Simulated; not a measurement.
Crystal: BaO.

```
Ba O
1.0
     3.81863    0.00000    0.00000
    -1.90932    3.30703    0.00000
     0.00000    0.00000    6.65420
Ba O
2 2
Direct
  0.66667 0.33333 0.75000
  0.33333 0.66667 0.25000
  0.00000 0.00000 0.00000
  0.00000 0.00000 0.50000
```

The cell comes from a database or a generator and needn't be the stable form of this composition.

Base run:

* Program: an electronic-structure code
* Functional: r2SCAN
* Potentials or basis: built-in PAW
* Cutoff: 500 eV (not typed: the program's choice for these potentials)
* k mesh: 8 × 8 × 4
* Occupations: fermi-dirac, width 0.05 eV
* Spin: no spin polarisation

Its results: band gap on the k mesh 2.88 eV, indirect (least direct gap 2.93 eV); pressure -1.6 GPa.

Q: The run is repeated on the same cell with these changes: functional from r2SCAN to PBEsol; cutoff from 500 eV (not typed: the program's choice for these potentials) to 420 eV (not typed: the program's choice for these potentials). What comes out?

A: Band gap on the k mesh 2.43 eV, indirect (least direct gap 2.48 eV); pressure -3.8 GPa.

r2SCAN gives the wider gap, since meta-GGAs in the generalised Kohn-Sham scheme recover part of the derivative discontinuity.

Caveats: spin-orbit coupling is left out, which moves the levels of the heavy elements; the PAW data sets come from PBE, with cores solved anew for the run's functional, which leaves a small shift of forces and pressure.

Wall-clock times with 4 atoms in the input: PBEsol band structure, 7.5 s; r2SCAN band structure, 13 s. They ran on one thread of Intel Xeon at 2.3 GHz. Launch command: `dft run input.yaml --threads 1 --pin off --max-ram 3584MiB --backend cpu --events-out ev --progress --plain --runs-dir out`. Each time covers all that its run computed. The hosts were shared, and the program was a development build.
